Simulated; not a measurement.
Calculated 35Cl nuclear quadrupole resonance for ClF3

Cell: a computed structure from the Materials Project (it need not be an observed phase), atoms as given.

Space group Pnma (No. 62); a = 8.5735, b = 6.0524, c = 4.3968 Å.

```
site  Wyckoff  site symmetry       x       y       z
  Cl       4c            .m.  0.1603  0.7500  0.6147
  F5       4c            .m.  0.0440  0.7500  0.9033
  F6       8d              1  0.8470  0.9639  0.3686
```

One atom of each set is listed.

Method: Kohn–Sham DFT, r2SCAN, plane waves and PAW, scalar-relativistic, 500 eV cutoff, Γ-centred 4×5×7 k-points, Fermi–Dirac smearing 0.05 eV.

35Cl: I = 3/2, Q = -81.12 mb (year-2017 value). Static lattice, zero field.

(1) Predict the zero-field 35Cl lines of each site.

(2) And for Cl-37 (I = 3/2, Q = -63.93 mb) on Cl?

Answers

(1) For I = 3/2 there is one line, ν = (|C_Q|/2)(1 + η²/3)^½.

```csv
site,atoms,V_zz (10²¹ V/m²),C_Q (MHz),η,line frequencies (MHz)
Cl,4,-73.9,145,0.07,72.6
```

(2) C_Q scales with Q to 114 MHz, with lines at 57.2 MHz.

At Cl V_zz stands upright on the plane through its three neighbours (within 1°).

The run behind this (16 atoms in its input) needed 1.7 min of wall time on one thread of Arm Neoverse V1. The command was `dft run input.yaml --threads 1 --pin off --max-ram 2560MiB --backend cpu --events-out ev --progress --plain --runs-dir out`. The host was shared, and the program was a development build.
